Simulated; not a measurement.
# MgS3 (Pmm2): reference runs

Aim: a first look at MgS3 with PBEsol, on the cell as given and on a disturbed one.

All numbers are computed with an electronic-structure code; they aren't measurements. Logs are shortened: lines on timing, memory, paths and dates and some standing lists are left out, and cuts for length are marked.

## (1) The crystal as given

Symmetry: Pmm2, No. 25, orthorhombic system. Conventional cell: a = 4.231 Å, b = 4.830 Å, c = 3.664 Å, α = 90.00°, β = 90.00°, γ = 90.00°. S (site symmetry mm2) is surrounded by 2 S at 2.44 Å and 2 Mg at 2.69 Å. Around S (site symmetry mm2) lie 2 S at 2.25 Å and 2 Mg at 2.56 Å. S (site symmetry mm2) is surrounded by 4 S at 2.25 to 2.44 Å. Around Mg (site symmetry mm2) lie 6 S at 2.56 to 2.91 Å.

The cell comes from a database or a generator and needn't be the stable form of this composition.

## (2) Single point, PBEsol

input.yaml

```yaml
crystal:
  lattice:
    - [4.23063406, 0.0, 0.0]
    - [0.0, 4.83044563, 0.0]
    - [0.0, 0.0, 3.66443496]
  atoms:
    - { symbol: S, position: [0.5, 0.5, 0.65472022] }
    - { symbol: S, position: [0.0, 0.0, 0.34525177] }
    - { symbol: S, position: [0.5, 0.0, 0.55686382] }
    - { symbol: Mg, position: [0.0, 0.5, 0.10983519] }
hamiltonian:
  xc: pbesol
  pseudopotentials: { kind: paw }
kpoints:
  mp_grid: { grid: [6, 6, 7] }
scf:
  occupations: { method: fermi_dirac, width: 0.05 }
output:
  forces: true
  stress: true
  eigenvalues: true
```

Potentials or basis: built-in PAW.

Launch:

```console
> dft run input.yaml --threads 2 --pin off --max-ram 5632MiB --backend cpu --events-out ev --progress --plain --runs-dir out
```

The log of the run:

```text
Warning: RAYON_NUM_THREADS=2 ignored (pool sized by the plan → 2); use --threads N
Engine: dft, aarch64-unknown-linux-gnu
Pseudopotentials: kind: paw
Pseudopotential: S, paw, valence charge 6, recommended cutoff 420 eV (normal), S.paw
Pseudopotential: Mg, paw, valence charge 10, recommended cutoff 420 eV (normal), Mg.paw
Functional definition: PBEsol
  exchange = pbesol_x
  correlation = pbesol_c
Crystal: 4 atoms, lattice volume = 74.886 Å³
Basis set: ecut = 420 eV, 1487 PW (Γ), exchange–correlation on 60×72×50 points (8 copies of the dense FFT grid, shifted against one another)
Bands: 18, of which v1, the nominal top of the filled ones, is band 14 counted from 1 (13 counted from 0)
Symmetry: 4 space group operations
Space group: Pmm2 (ITA 25), of the structure as read, at distance tolerance 4.2e-5 Å
k-points: 64 of 252 (time reversal used)
Non-local potential: S, projectors of the file, l = 0: 2, l = 1: 2, l = 2: 2
Non-local potential: Mg, projectors of the file, l = 0: 3, l = 1: 2, l = 2: 1
PAW form: soft (Blöchl's): semilocal exchange-correlation on the pseudo side does not see the compensation charge
PAW frozen core: S, regenerated for the run's functional, and the local potential with it (the file was generated under x = pbe(κ = 0.804, μ = 0.2195149727645171), c = pbe(β = 0.06672455060314922))
PAW frozen core: Mg, regenerated for the run's functional, and the local potential with it (the file was generated under x = pbe(κ = 0.804, μ = 0.2195149727645171), c = pbe(β = 0.06672455060314922))
PAW one-centre angular grid: S, 110 points (default); XC on 64 Gauss nodes
PAW one-centre angular grid: Mg, 110 points (default); XC on 64 Gauss nodes
Initial density: superposition of atomic densities (neutral atoms: chi_scale 0, normalization atom), corrected by the library's trained network
Initial wavefunctions: pseudopotential atomic-orbital guess
Functional: x = pbesol(κ = 0.804, μ = 0.12345679012345678), c = pbesol(β = 0.046)
SCF iter   1: F=—  HF=-4568.866004 eV  |F-HF|=—  |Δ(HF+E_count)|=         —  Δρ=4.96e-3  dr2=2.45e-2  ethr=1.77e-3  ⟨swp⟩=6.4  Hψ=6108  notcnv=0
preconditioner: auto → Resta (q_TF=auto, 2.316 Å⁻¹)  ε∞=4.9  [insulator: Δε(μ)=1.341 eV  Ē_g=9.682 eV  σ=0.050 eV  W_gap=1.00  n_scr=18 (ndim 8)  ℏωp=19.2 eV  f_vac=0.000  D(μ)=0.00/eV (n_scr^D=0)  ε∞_Penn≈4.9]
SCF iter   2: F=—  HF=-4568.860045 eV  |F-HF|=—  |Δ(HF+E_count)|=   5.96e-3  Δρ=2.51e-3  dr2=6.05e-3  ethr=8.76e-5  ⟨swp⟩=1.3  Hψ=1716  notcnv=0
SCF iter   3: F=—  HF=-4568.858827 eV  |F-HF|=—  |Δ(HF+E_count)|=   1.22e-3  Δρ=3.98e-4  dr2=1.20e-4  ethr=2.16e-5  ⟨swp⟩=2.2  Hψ=1666  notcnv=0
SCF iter   4: F=—  HF=-4568.858864 eV  |F-HF|=—  |Δ(HF+E_count)|=   3.65e-5  Δρ=9.57e-5  dr2=6.91e-6  ethr=4.29e-7  ⟨swp⟩=2.2  Hψ=1783  notcnv=0
SCF iter   5: F=—  HF=-4568.858909 eV  |F-HF|=—  |Δ(HF+E_count)|=   4.48e-5  Δρ=2.31e-5  dr2=4.19e-7  ethr=2.47e-8  ⟨swp⟩=2.0  Hψ=1995  notcnv=0
SCF iter   6: F=-4568.858909 eV  HF=-4568.858909 eV  |F-HF|=7.69e-9  |Δ(HF+E_count)|=   1.63e-7  Δρ=4.51e-6  dr2=2.40e-8  ethr=3.57e-10  ⟨swp⟩=5.4  Hψ=5066  notcnv=0
SCF 1 converged in 6 iterations: F = -4568.858909 eV  dr2 = 2.40e-8
SCF converged after 6 iterations
Free energy (F): -4568.858909 eV
Harris-Foulkes:  -4568.858909 eV  (|F-HF|=7.69e-9)
Internal energy: -4568.858909 eV  (E = F + TS)
E sigma→0 (E₀):  -4568.858909 eV
Entropy (-TS):   -0.000000 eV (-0.000 meV/atom)
Fermi energy:    7.469310 eV
--- Per-component energies (eV) ---
  E_band       = -340.200025
  E_kinetic    = 394.231044
  E_local      = -1943.500013  (includes V_loc(G=0)·N_el)
  E_nonlocal   = 183.361564
  E_hartree    = 683.886183
  E_xc         = -316.889959
  E_vxc        = -299.158491  (∫ρ·V_xc dr)
  E_paw        = -2034.087937  (= ΣΔE_a)
  E_vpaw       = -42.910280  (= ΣTr[D̂ρ^β])
  E_aug_tail   = 0.000002  (compensation charges beyond the density's cutoff)
  E_ewald      = -1536.104502
  E_core_change = 0.244710  (= ΣΔE_core)
  E_smearing   = -0.000000  (= −TS)
  E_closure    = -0.000000  (closes the sum)
  Σ components = -4568.858909   (vs F -4568.858909, Δ=0.00e0)
--- Forces (eV/Å), atoms counted from 1 ---
  atom   1  S      0.00000000     0.00000000    -0.00831754
  atom   2  S      0.00000000     0.00000000     0.03653933
  atom   3  S      0.00000000     0.00000000     0.03013653
  atom   4  Mg     0.00000000     0.00000000    -0.05837279
  max |Σ_I F_I| component: 1.45e-5 eV/Å
--- Stress (GPa, compression-positive) ---
       -2.281490       0.000000       0.000000
        0.000000      -1.929811       0.000000
        0.000000       0.000000      -1.199245
  P = ⅓ Tr σ = -1.8035 GPa (-18.035 kbar)
--- Band table (eV; the first three rows and the last of 64) ---
  k-point 0: bands = ["-68.8722", "-35.8262", "-35.8117", "-35.7985", "-9.1705", "-5.3731", "-2.5674", "-0.2583", "-0.1595", "4.2846", "4.5969", "4.6164", "5.0263", "6.6114", "8.2126", "10.8915", "10.9143", "11.5196"]
  k-point 1: bands = ["-68.8722", "-35.8268", "-35.8117", "-35.7985", "-9.0912", "-5.3574", "-2.5606", "-0.1937", "-0.0755", "3.3035", "4.5695", "4.6348", "5.2409", "6.3082", "8.7320", "10.4264", "10.7616", "11.6789"]
  k-point 2: bands = ["-68.8721", "-35.8281", "-35.8116", "-35.7984", "-8.8978", "-5.3450", "-2.5416", "-0.0395", "0.1307", "2.2475", "4.4279", "4.5239", "4.7131", "6.0527", "9.5673", "9.5961", "10.4690", "12.1077"]
  k-point 63: bands = ["-68.8721", "-35.8291", "-35.8119", "-35.7984", "-6.8491", "-6.3877", "-5.7705", "1.7180", "1.8882", "1.9467", "2.5969", "4.2131", "5.9257", "6.2244", "8.6800", "8.7888", "10.3435", "13.6198"]
```

Run time: 4.4 s. Hardware: 2 threads of Arm Neoverse V2, shared host; peak memory 0.37 GiB.

What came out:

```
Free energy   : -4568.8589 eV
Pressure      : -1.8 GPa
Largest force : 0.058 eV/Å
```

Forces on the atoms (eV/Å):
```
S    0.000  0.000 -0.008
S    0.000  0.000  0.037
S    0.000  0.000  0.030
Mg   0.000  0.000 -0.058
```

Caveat: the PAW data sets come from PBE, with cores solved anew for the run's functional, which leaves a small shift of forces and pressure.

## (3) Single point, PBEsol (atoms moved at random, drawn with an rms of 0.05 Å)

input.yaml

```yaml
crystal:
  lattice:
    - [4.23063406, 0.0, 0.0]
    - [0.0, 4.83044563, 0.0]
    - [0.0, 0.0, 3.66443496]
  atoms:
    - { symbol: S, position: [0.503014, 0.509959, 0.637868] }
    - { symbol: S, position: [-0.004455, 0.01179, 0.347579] }
    - { symbol: S, position: [0.499388, 0.000579, 0.559513] }
    - { symbol: Mg, position: [-0.006367, 0.495846, 0.110305] }
hamiltonian:
  xc: pbesol
  pseudopotentials: { kind: paw }
kpoints:
  mp_grid: { grid: [6, 6, 7] }
scf:
  occupations: { method: fermi_dirac, width: 0.05 }
output:
  forces: true
  stress: true
  eigenvalues: true
```

Potentials or basis: built-in PAW.

Launch:

```console
> dft run input.yaml --threads 2 --pin off --max-ram 5632MiB --backend cpu --events-out ev --progress --plain --runs-dir out
```

The log of the run:

```text
Warning: RAYON_NUM_THREADS=2 ignored (pool sized by the plan → 2); use --threads N
[... 7 set-up lines as earlier in the session ...]
Crystal: 4 atoms, lattice volume = 74.886 Å³
Basis set: ecut = 420 eV, 1487 PW (Γ), exchange–correlation on 60×72×50 points (8 copies of the dense FFT grid, shifted against one another)
Bands: 18, of which v1, the nominal top of the filled ones, is band 14 counted from 1 (13 counted from 0)
Symmetry: 1 space group operations
Space group: P1 (ITA 1), of the structure as read, at distance tolerance 4.2e-5 Å
k-points: 128 of 252 (time reversal used)
[... 10 set-up lines as earlier in the session ...]
SCF iter   1: F=—  HF=-4568.836430 eV  |F-HF|=—  |Δ(HF+E_count)|=         —  Δρ=4.98e-3  dr2=2.45e-2  ethr=1.77e-3  ⟨swp⟩=6.5  Hψ=12234  notcnv=0
preconditioner: auto → Resta (q_TF=auto, 2.316 Å⁻¹)  ε∞=4.9  [insulator: Δε(μ)=1.276 eV  Ē_g=9.694 eV  σ=0.050 eV  W_gap=1.00  n_scr=18 (ndim 8)  ℏωp=19.2 eV  f_vac=0.000  D(μ)=0.00/eV (n_scr^D=0)  ε∞_Penn≈4.9]
SCF iter   2: F=—  HF=-4568.830548 eV  |F-HF|=—  |Δ(HF+E_count)|=   5.88e-3  Δρ=2.51e-3  dr2=6.11e-3  ethr=8.76e-5  ⟨swp⟩=1.3  Hψ=3451  notcnv=0
SCF iter   3: F=—  HF=-4568.829307 eV  |F-HF|=—  |Δ(HF+E_count)|=   1.24e-3  Δρ=3.91e-4  dr2=1.10e-4  ethr=2.18e-5  ⟨swp⟩=2.1  Hψ=3343  notcnv=0
SCF iter   4: F=—  HF=-4568.829347 eV  |F-HF|=—  |Δ(HF+E_count)|=   4.07e-5  Δρ=9.78e-5  dr2=6.86e-6  ethr=3.91e-7  ⟨swp⟩=2.2  Hψ=3617  notcnv=0
SCF iter   5: F=—  HF=-4568.829413 eV  |F-HF|=—  |Δ(HF+E_count)|=   6.57e-5  Δρ=2.52e-5  dr2=4.84e-7  ethr=2.45e-8  ⟨swp⟩=2.0  Hψ=4094  notcnv=0
SCF iter   6: F=-4568.829413 eV  HF=-4568.829413 eV  |F-HF|=1.11e-8  |Δ(HF+E_count)|=   2.52e-7  Δρ=5.39e-6  dr2=3.27e-8  ethr=3.57e-10  ⟨swp⟩=6.0  Hψ=10319  notcnv=0
SCF 1 converged in 6 iterations: F = -4568.829413 eV  dr2 = 3.27e-8
SCF converged after 6 iterations
Free energy (F): -4568.829413 eV
Harris-Foulkes:  -4568.829413 eV  (|F-HF|=1.11e-8)
Internal energy: -4568.829413 eV  (E = F + TS)
E sigma→0 (E₀):  -4568.829413 eV
Entropy (-TS):   -0.000000 eV (-0.000 meV/atom)
Fermi energy:    7.479501 eV
--- Per-component energies (eV) ---
  E_band       = -340.337859
  E_kinetic    = 394.431444
  E_local      = -1945.266316  (includes V_loc(G=0)·N_el)
  E_nonlocal   = 183.342802
  E_hartree    = 684.670797
  E_xc         = -316.957070
  E_vxc        = -299.246939  (∫ρ·V_xc dr)
  E_paw        = -2034.106742  (= ΣΔE_a)
  E_vpaw       = -42.943451  (= ΣTr[D̂ρ^β])
  E_aug_tail   = 0.000002  (compensation charges beyond the density's cutoff)
  E_ewald      = -1535.189040
  E_core_change = 0.244710  (= ΣΔE_core)
  E_smearing   = -0.000000  (= −TS)
  E_closure    = -0.000000  (closes the sum)
  Σ components = -4568.829413   (vs F -4568.829413, Δ=0.00e0)
--- Forces (eV/Å), atoms counted from 1 ---
  atom   1  S     -0.09949057    -0.08368018     0.21875402
  atom   2  S      0.06808138    -0.54490473     0.01959276
  atom   3  S      0.01295590     0.28259471    -0.12567655
  atom   4  Mg     0.01846121     0.34596548    -0.11268050
  max |Σ_I F_I| component: 2.47e-5 eV/Å
--- Stress (GPa, compression-positive) ---
       -2.376783      -0.019291       0.002025
       -0.019291      -1.330506      -0.274726
        0.002025      -0.274726      -1.328194
  P = ⅓ Tr σ = -1.6785 GPa (-16.785 kbar)
--- Band table (eV; the first three rows and the last of 128) ---
  k-point 0: bands = ["-68.8835", "-35.8362", "-35.8245", "-35.8095", "-9.1963", "-5.3597", "-2.5758", "-0.2588", "-0.2100", "4.1958", "4.6119", "4.6343", "5.0714", "6.6869", "8.2278", "10.7948", "11.1496", "11.6010"]
  k-point 1: bands = ["-68.8835", "-35.8368", "-35.8244", "-35.8095", "-9.1186", "-5.3394", "-2.5705", "-0.1948", "-0.1315", "3.2529", "4.5724", "4.6753", "5.2572", "6.3758", "8.7358", "10.3554", "11.0309", "11.6883"]
  k-point 2: bands = ["-68.8835", "-35.8381", "-35.8243", "-35.8094", "-8.9298", "-5.3139", "-2.5579", "-0.0424", "0.0592", "2.2037", "4.4375", "4.5676", "4.7682", "6.0972", "9.4838", "9.6088", "10.7208", "12.0610"]
  k-point 127: bands = ["-68.8834", "-35.8391", "-35.8247", "-35.8094", "-6.9132", "-6.3653", "-5.7813", "1.7677", "1.7850", "1.9984", "2.6840", "4.3744", "5.6862", "6.2079", "8.6442", "8.8562", "10.1324", "13.6149"]
```

Run time: 7.5 s. Hardware: 2 threads of Arm Neoverse V2, shared host; peak memory 0.43 GiB.

Results:

```
Free energy   : -4568.8294 eV
Pressure      : -1.7 GPa
Largest force : 0.549 eV/Å
```

Forces in eV/Å, atoms in the order of the input:
```
S   -0.099 -0.084  0.219
S    0.068 -0.545  0.020
S    0.013  0.283 -0.126
Mg   0.018  0.346 -0.113
```

Levels at points of the mesh, in eV from the Fermi level:
```tsv
k point	band 11	band 12	band 13	band 14	band 15	band 16	band 17	band 18
(0.00, 0.00, 0.00)	-2.87	-2.85	-2.41	-0.79	0.75	3.32	3.67	4.12
(0.00, -0.50, 0.00)	-3.01	-2.58	-2.40	-1.45	-1.07	3.42	3.52	4.02
(-0.50, 0.00, 0.00)	-3.81	-3.57	-1.78	0.98	1.23	3.37	3.67	3.79
(-0.50, -0.50, 0.00)	-2.86	-1.89	-1.46	-1.28	0.88	1.01	3.48	3.52
```

Caveat: the PAW data sets come from PBE, with cores solved anew for the run's functional, which leaves a small shift of forces and pressure.
